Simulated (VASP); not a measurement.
# LiTaO3 (R3c) in VASP: single point with PBE

Aim: the single point of LiTaO3 with PBE.

Program: VASP 6.6.1. These are calculated values, not measurements. Logs are shortened: lines on timing, memory, paths and dates and some standing lists are left out, and cuts for length are marked.

## (1) The cell of the first run

Symmetry: R3c, No. 161, trigonal system. The conventional cell has a = 5.154 Å, b = 5.154 Å, c = 13.783 Å, α = 90.00°, β = 90.00°, γ = 120.00°. Li (site symmetry 3) has 6 O at 2.04 to 2.31 Å within 2.7 Å. Ta (site symmetry 3) has 6 O at 1.91 to 2.07 Å within 2.5 Å. O (site symmetry 1) has 2 Ta at 1.91 to 2.07 Å and 2 Li at 2.04 to 2.31 Å within 2.5 Å.

## (2) Single point, PBE

File INCAR:

```
ALGO = Normal
EDIFF = 1E-6
ENCUT = 750
GGA = PE
GGA_COMPAT = F
ISIF = 2
ISMEAR = 0
LASPH = T
LCHARG = T
LELF = T
LREAL = F
LUSENCCL = F
LVHAR = T
LWAVE = F
NBANDS = 43
NELM = 120
PREC = Accurate
SIGMA = 0.01
```

File KPOINTS:

```
k-points
0
Gamma
  4 4 4
```

File POSCAR:

```
LiTaO3
1.0
    2.5770000000      1.4878316437      4.5943333333
   -2.5770000000      1.4878316437      4.5943333333
    0.0000000000     -2.9756632874      4.5943333333
Li Ta O
2 2 6
Direct
    0.2808000000      0.2808000000      0.2808000000
    0.7808000000      0.7808000000      0.7808000000
    0.0009000000      0.0009000000      0.0009000000
    0.5009000000      0.5009000000      0.5009000000
    0.1192700000      0.3637000000      0.7264300000
    0.7264300000      0.1192700000      0.3637000000
    0.3637000000      0.7264300000      0.1192700000
    0.2264300000      0.8637000000      0.6192700000
    0.8637000000      0.6192700000      0.2264300000
    0.6192700000      0.2264300000      0.8637000000
```

Potentials or basis: VASP PAW PBE potentials, release 64 (Li_sv, Ta_pv, O).

Run with:

```console
> cat potpaw_PBE.64/Li_sv/POTCAR potpaw_PBE.64/Ta_pv/POTCAR potpaw_PBE.64/O/POTCAR > POTCAR
> mpirun -np 1 vasp_std > vasp.out
```

OUTCAR:

```text
EDIFF = 1E-6
   ENCUT = 750
   GGA = PE
   ISIF = 2
   ISMEAR = 0
   LASPH = T
   LREAL = F
   NELM = 120
   PREC = Accurate

 ion  position               nearest neighbor table
   1  0.281  0.281  0.281-   8 2.04  10 2.04   9 2.04   4 3.03   3 3.07   3 3.07   3 3.07
   2  0.781  0.781  0.781-   7 2.04   6 2.04   5 2.04   3 3.03   4 3.07   4 3.07   4 3.07
   3  0.001  0.001  0.001-   5 1.91   6 1.91   7 1.91   9 2.07   8 2.07  10 2.07   2 3.03   1 3.07
                             1 3.07   1 3.07
   4  0.501  0.501  0.501-   9 1.91  10 1.91   8 1.91   5 2.07   7 2.07   6 2.07   1 3.03   2 3.07
                             2 3.07   2 3.07
   5  0.119  0.364  0.726-   3 1.91   2 2.04   4 2.07
   6  0.726  0.119  0.364-   3 1.91   2 2.04   4 2.07
   7  0.364  0.726  0.119-   3 1.91   2 2.04   4 2.07
   8  0.226  0.864  0.619-   4 1.91   1 2.04   3 2.07
   9  0.864  0.619  0.226-   4 1.91   1 2.04   3 2.07
  10  0.619  0.226  0.864-   4 1.91   1 2.04   3 2.07

  LATTYP: Found a trigonal (rhomboedric) cell.
 ALAT       =     5.4737985693
 COS(alpha) =     0.5567168643

  Lattice vectors:

 A1 = (   2.5770000000,   1.4878316437,   4.5943333333)
 A2 = (  -2.5770000000,   1.4878316437,   4.5943333333)
 A3 = (   0.0000000000,  -2.9756632874,   4.5943333333)

Analysis of symmetry for initial positions (statically):
=====================================================================
 Subroutine PRICEL returns:
 Original cell was already a primitive cell.

 Routine SETGRP: Setting up the symmetry group for a
 trigonal (rhombohedral) supercell.

 Subroutine GETGRP returns: Found  6 space group operations
 (whereof  3 operations were pure point group operations)
 out of a pool of 12 trial point group operations.

The static configuration has the point symmetry C_3 .
 The point group associated with its full space group is C_3v.

Analysis of symmetry for dynamics (positions and initial velocities):
=====================================================================
 Subroutine PRICEL returns:
 Original cell was already a primitive cell.

 Routine SETGRP: Setting up the symmetry group for a
 trigonal (rhombohedral) supercell.

 Subroutine GETGRP returns: Found  6 space group operations
 (whereof  3 operations were pure point group operations)
 out of a pool of 12 trial point group operations.

[... 111 lines left out ...]
   ISIF   =      2    stress and relaxation
   ISYM   =      2    0-nonsym 1-usesym 2-fastsym
   POTIM  = 0.5000    time-step for ionic-motion
   TEBEG  =    0.0;   TEEND  =   0.0 temperature during run
   PSTRESS=    0.0 pullay stress
   NELECT =      64.0000    total number of electrons
   NUPDOWN=      -1.0000    fix difference up-down
   EMIN   =  10.00;   EMAX   =-10.00  energy-range for DOS
   EFERMI =   0.00;   METHOD = LEGACY
   ISMEAR =     0;   SIGMA  =   0.01  broadening in eV -4-tet -1-fermi 0-gaus
   EFERMI_NEDOS =   21; number of points for ismear=-14 and -15
   IALGO  =     38    algorithm
   IMIX   =      4    mixing-type and parameters
     AMIX     =   0.40;   BMIX     =  1.00
     AMIX_MAG =   1.60;   BMIX_MAG =  1.00
  volume/ion in A,a.u.               =      10.57        71.32
  Fermi-wavevector in a.u.,A,eV,Ry     =   1.385014  2.617297 26.099564  1.918264
  Thomas-Fermi vector in A             =   2.509464
   LORBIT       =      0    0 simple, 1 ext, 2 COOP (PROOUT), +10 PAW based schemes
   GGA     = PE    functional components
   LHFCALC =     F    Hartree Fock is set to
   AEXX    =    0.0000 exact exchange contribution
   IVDW    =     0    specifies the selected vdW correction
   LEPSILON=     F    determine dielectric tensor
   LRPA    =     F    only Hartree local field effects (RPA)
 non-spin polarized calculation
 Gauss-broadening in eV      SIGMA  =   0.01
  energy-cutoff  :      750.00
  volume of cell :      105.69
 maximum number of plane-waves:      4958
 NGX is ok and might be reduce to    50
   NGX = 25   NGY = 25   NGZ = 25

 number of electron      63.9999994 magnetization

 Free energy of the ion-electron system (eV)
  ---------------------------------------------------
  ext. energy  EPLUGINS =         0.00000000
  ---------------------------------------------------
  free energy    TOTEN  =       -84.36880761 eV

  energy without entropy =      -84.36880761  energy(sigma->0) =      -84.36880761

 E-fermi :   1.9211     XC(G=0): -10.8618

 val. band max:        1.7430527810   @ k =   0.0000   0.0000   0.0000
 cond. band min:       5.6367600759   @ k =   0.0000   0.0000   0.0000
 fundamental gap:      3.8937072950
 Fermi energy:         1.9211093421

 k-point     1 :       0.0000    0.0000    0.0000
  band No.  band energies     occupation
      1     -40.9180      2.00000
      2     -40.9153      2.00000
      3     -31.8935      2.00000
      4     -31.8935      2.00000
      5     -31.8627      2.00000
      6     -31.7793      2.00000
[... 587 lines left out ...]
     42      11.6626      0.00000
     43      11.6626      0.00000

------------------------ aborting loop because EDIFF is reached ----------------------------------------

  FORCE on cell =-STRESS in cart. coord.  units (eV):
  Direction    XX          YY          ZZ          XY          YZ          ZX
  --------------------------------------------------------------------------------------
  -------------------------------------------------------------------------------------
  Total        3.8258408      3.8258408      3.7496818      0.0000000      0.0000000     -0.0000000
  in kB       57.9956622     57.9956622     56.8411737      0.0000000      0.0000000     -0.0000000
  external PRESSURE =      57.6108327 kB  Pullay stress =       0.0000000 kB

 VOLUME and BASIS-vectors are now :
 -----------------------------------------------------------------------------
  energy-cutoff  :      750.00
  volume of cell :      105.69
      direct lattice vectors                 reciprocal lattice vectors
     2.577000000  1.487831644  4.594333333     0.194024059  0.112019843  0.072553145
    -2.577000000  1.487831644  4.594333333    -0.194024059  0.112019843  0.072553145
     0.000000000 -2.975663287  4.594333333     0.000000000 -0.224039685  0.072553145

 POSITION                                       TOTAL-FORCE (eV/Angst)
 -----------------------------------------------------------------------------------
      0.00000      0.00000      3.87027        -0.000000      0.000000      0.048007
      0.00000      0.00000     10.76177        -0.000000      0.000000      0.048007
      0.00000      0.00000      0.01240        -0.000000      0.000000     -0.258820
      0.00000      0.00000      6.90390        -0.000000      0.000000     -0.258820
     -0.62990     -1.44303      5.55639        -0.235733      0.145874      0.070271
      1.56465      0.17601      5.55639        -0.008464     -0.277088      0.070271
     -0.93476      1.26702      5.55639         0.244198      0.131214      0.070271
     -1.64224     -0.22081      7.85355        -0.244198      0.131214      0.070271
      0.62990      1.53263      7.85355         0.235733      0.145874      0.070271
      1.01235     -1.31182      7.85355         0.008464     -0.277088      0.070271
 -----------------------------------------------------------------------------------
    total drift:                               -0.000000     -0.000000      0.000111

  FREE ENERGIE OF THE ION-ELECTRON SYSTEM (eV)
  ---------------------------------------------------
  free  energy   TOTEN  =       -84.3688076148 eV

  energy  without entropy=      -84.3688076148  energy(sigma->0) =      -84.36880761
```

OSZICAR:

```text
N       E                     dE             d eps       ncg     rms          rms(c)
DAV:   1     0.689268671207E+03    0.68927E+03   -0.42267E+04  1118   0.205E+03
DAV:   2    -0.415744005398E+02   -0.73084E+03   -0.69702E+03  1356   0.512E+02
DAV:   3    -0.969053589621E+02   -0.55331E+02   -0.54945E+02  1440   0.135E+02
DAV:   4    -0.100898417407E+03   -0.39931E+01   -0.39804E+01  2020   0.225E+01
DAV:   5    -0.101068254335E+03   -0.16984E+00   -0.16980E+00  1428   0.419E+00    0.501E+01
DAV:   6    -0.845726895793E+02    0.16496E+02   -0.67690E+01  1299   0.473E+01    0.180E+01
DAV:   7    -0.844685300277E+02    0.10416E+00   -0.39549E+00  1364   0.103E+01    0.127E+01
DAV:   8    -0.844079958721E+02    0.60534E-01   -0.88702E-01  1369   0.618E+00    0.425E+00
DAV:   9    -0.843695224398E+02    0.38473E-01   -0.96016E-02  1315   0.199E+00    0.543E-01
DAV:  10    -0.843687756691E+02    0.74677E-03   -0.30999E-02  1588   0.911E-01    0.123E-01
DAV:  11    -0.843687024116E+02    0.73257E-04   -0.25024E-03  1364   0.260E-01    0.592E-02
DAV:  12    -0.843688127818E+02   -0.11037E-03   -0.33426E-04  1510   0.111E-01    0.373E-02
DAV:  13    -0.843688068626E+02    0.59192E-05   -0.47545E-05  1417   0.436E-02    0.585E-03
DAV:  14    -0.843688080482E+02   -0.11856E-05   -0.40630E-06  1265   0.135E-02    0.111E-02
DAV:  15    -0.843688076148E+02    0.43339E-06   -0.13757E-06  1009   0.932E-03
   1 F= -.84368808E+02 E0= -.84368808E+02  d E =-.360536-141
```

stdout:

```text
Offloading initialized ...    1 GPUs detected
 POSCAR found type information on POSCAR LiTaO
 POSCAR found :  3 types and      10 ions
 scaLAPACK will be used selectively (only on CPU)
 LDA part: xc-table for (Slater+PW92), standard interpolation
 POSCAR, INCAR and KPOINTS ok, starting setup
 FFT: planning ... GRIDC
 FFT: planning ... GRID_SOFT
 FFT: planning ... GRID
 WAVECAR not read
 entering main loop
```

Run time: 72 s. Hardware: 1 × NVIDIA H100 80GB with 1 thread of AMD EPYC 7R13 (Zen 3), shared host; peak memory 1.4 GiB.

What came out:

```
Free energy            : -84.3688 eV
Pressure               : 5.8 GPa
Largest force          : 0.286 eV/Å
Band gap on the k mesh : 3.89 eV
```

Forces on the atoms (eV/Å):
```
Li   0.000  0.000  0.048
Li   0.000  0.000  0.048
Ta   0.000  0.000 -0.259
Ta   0.000  0.000 -0.259
O   -0.236  0.146  0.070
O   -0.008 -0.277  0.070
O    0.244  0.131  0.070
O   -0.244  0.131  0.070
O    0.236  0.146  0.070
O    0.008 -0.277  0.070
```

Levels at points of the mesh, in eV from the valence-band top:
```tsv
k point	band 29	band 30	band 31	band 32	band 33	band 34	band 35	band 36
(0.00, 0.00, 0.00)	-0.47	-0.35	0.00	0.00	3.89	3.89	4.24	5.93
(0.50, 0.00, 0.00)	-0.33	-0.33	-0.23	-0.23	4.68	4.68	5.35	5.35
(0.50, 0.50, 0.00)	-0.85	-0.56	-0.42	-0.24	3.96	4.60	5.19	5.27
(0.50, 0.50, 0.50)	-0.28	-0.28	-0.28	-0.28	5.25	5.25	5.54	5.54
```

Caveat: the cell stands under pressure; spin-orbit coupling is left out, which moves the levels of the heavy elements. A k mesh can miss the band edges.
